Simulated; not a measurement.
SrAg₅: what symmetry allows forces and stress to be

```yaml
crystal:
  lattice:
    - [5.90614, 0.00000, 0.00000]
    - [-2.95307, 5.11487, 0.00000]
    - [0.00000, 0.00000, 4.66856]
  atoms:
    - { symbol: Sr, position: [0.00000, 0.00000, 0.01359] }
    - { symbol: Ag, position: [0.33333, 0.66667, 0.99421] }
    - { symbol: Ag, position: [0.66667, 0.33333, 0.99421] }
    - { symbol: Ag, position: [0.50000, 0.00000, 0.49933] }
    - { symbol: Ag, position: [0.50000, 0.50000, 0.49933] }
    - { symbol: Ag, position: [0.00000, 0.50000, 0.49933] }
```

Computed with an electronic-structure code, DFT PBEsol, scalar-relativistic, plane waves, PAW.

Plane waves to 420 eV, a k mesh through Γ of 6×6×8 on the computed 6-atom cell and Gaussian smearing (0.10 eV); no spin polarisation.

This distorted cell has space group P6mm, with 12 operations.

Question: Without a calculation: in which directions can each atom feel a force?

Answer: A force must be left unchanged by every operation that keeps its atom in place, so it lies in the space that those operations leave fixed. Atoms that the group maps onto each other feel forces of one size.
```json
{"atom": "Sr1", "site symmetry": "6mm", "operations at the site": "12", "equivalent to atom": "1", "allowed force (Cartesian)": "along (0.00, 0.00, 1.00)"}
{"atom": "Ag2", "site symmetry": "3m.", "operations at the site": "6", "equivalent to atom": "2", "allowed force (Cartesian)": "along (0.00, 0.00, 1.00)"}
{"atom": "Ag3", "site symmetry": "3m.", "operations at the site": "6", "equivalent to atom": "2", "allowed force (Cartesian)": "along (0.00, 0.00, 1.00)"}
{"atom": "Ag4", "site symmetry": "2mm", "operations at the site": "4", "equivalent to atom": "4", "allowed force (Cartesian)": "along (0.00, 0.00, 1.00)"}
{"atom": "Ag5", "site symmetry": "2mm", "operations at the site": "4", "equivalent to atom": "4", "allowed force (Cartesian)": "along (0.00, 0.00, 1.00)"}
{"atom": "Ag6", "site symmetry": "2mm", "operations at the site": "4", "equivalent to atom": "4", "allowed force (Cartesian)": "along (0.00, 0.00, 1.00)"}
```

That leaves 3 independent force components of 18, tied by 1 condition that the forces sum to zero, so 2 remain. A relaxation in this cell that keeps the symmetry moves the atoms in these directions alone.

Question: And the stress tensor?

Answer: It must be invariant under the point group, which leaves 2 independent components: yz, xz, xy vanish; xx = yy.

Question: Do the computed values obey this?

Answer: Yes. Forces (eV/Å):
```
Sr1  0.000  0.000 -0.032
Ag2  0.000  0.000  0.112
Ag3  0.000  0.000  0.112
Ag4  0.000  0.000 -0.064
Ag5  0.000  0.000 -0.064
Ag6  0.000  0.000 -0.064
```

Stress (GPa, compression positive, xx yy zz yz xz xy): -6.71 -6.71 -6.35 0.00 0.00 0.00. The program imposes the same operations on density, forces and stress, so this confirms the analysis and is no independent test of the calculation.

Time and hardware: the PBEsol single point behind this (6 atoms in its input) took 32 s of wall time on one thread (processor not recorded). The program was a development build.
